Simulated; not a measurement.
3 trial structures of Cd2TeSe

3 cells of Cd2TeSe were relaxed with r2SCAN in a PAW code. Spin-unpolarised throughout; all numbers are computed.

- database P3m1 (4 atoms): space group P3m1 (No. 156), trigonal; a = 4.487 Å, c = 7.339 Å in the conventional setting, 32.00 Å³ an atom. Cd has 1 Se at 2.66 Å and 3 Te at 2.80 Å; Cd has 3 Se at 2.71 Å and 1 Te at 2.84 Å; Te has 4 Cd at 2.80–2.84 Å; Se has 4 Cd at 2.66–2.71 Å.
- database R3m (4 atoms): the symmetry is R3m (No. 160, trigonal); a = 4.491 Å, c = 21.990 Å in the conventional setting, 32.00 Å³ an atom. Around Cd lie 1 Se at 2.65 Å and 3 Te at 2.80 Å; around Cd lie 3 Se at 2.71 Å and 1 Te at 2.84 Å; around Te lie 4 Cd at 2.80–2.84 Å; around Se lie 4 Cd at 2.65–2.71 Å.
- database P-4m2 (4 atoms): space group P-4m2 (No. 115), tetragonal; conventional cell a = 4.496 Å, c = 6.324 Å, 31.95 Å³ an atom. Cd has 2 Se at 2.68 Å and 2 Te at 2.81 Å; Te has 4 Cd at 2.81 Å; Se has 4 Cd at 2.68 Å.

Energies are counted from the lowest cell, each relaxed with the functional named (k spacing about 0.3 1/Å); gaps are on the r2SCAN cells (d direct, i indirect).

| structure | space group | volume (Å³/atom) | E, r2SCAN (meV/atom) | E, PBEsol (meV/atom) | E, PBE (meV/atom) | gap, PBE (eV) | gap, r2SCAN (eV) | gap, HSE06 (eV) | gap, PBE0 (eV) |
| --- | --- | --- | --- | --- | --- | --- | --- | --- | --- |
| database P3m1 (4 atoms) | P3m1 | 32.00 | 6 | 7 | 7 | 0.21 d (Γ) | 0.67 d (Γ) | 1.04 d (Γ) | 1.65 d (Γ) |
| database R3m (4 atoms) | R3m | 32.00 | 5 | 4 | 4 | 0.20 d (Γ) | 0.64 d (Γ) | 1.04 d (Γ) | 1.65 d (Γ) |
| database P-4m2 (4 atoms) | P-4m2 | 31.95 | 0 | 0 | 0 | 0.46 d (Γ) | 0.92 d (Γ) | 1.32 d (Γ) | 1.93 d (Γ) |

Among these cells the lowest with r2SCAN is database P-4m2 (4 atoms), 5 meV an atom below the next, database R3m (4 atoms). Other structures, not computed here, could lie lower. PBEsol, PBE agree on the lowest cell.

Against database P-4m2 (4 atoms) (HSE06 gap 1.32 eV): database P3m1 (4 atoms) -0.28 eV at +0.1 % volume; database R3m (4 atoms) -0.28 eV at +0.2 % volume.

No spin-orbit coupling is included; it can move band edges with weight on the heavy atoms by tenths of an eV.

The meshes of the hybrids are coarse, so their gaps aren't converged to the digits shown.

Timing: 23 timed runs behind this (inputs of 4 atoms) took 13 s to 7.3 min of wall time each (median 54 s), on 2 threads of various Arm Neoverse processors. For example: PBE band structure (3 runs), 14 to 32 s each; r2SCAN single point (3 runs), 13 to 39 s each; PBE relaxation (3 runs), 23 to 54 s each; r2SCAN relaxation (3 runs), 52 s to 1.8 min each; PBE0 single point (3 runs), 2.3 to 7.3 min each; HSE06 single point (3 runs), 2.2 to 6.8 min each. Launch command: `dft run input.yaml --threads 2 --pin off --max-ram 2211MiB --backend cpu --events-out ev --progress --plain --runs-dir out`. Each time covers all that its run computed. The hosts were shared with other jobs. The program was a development build.
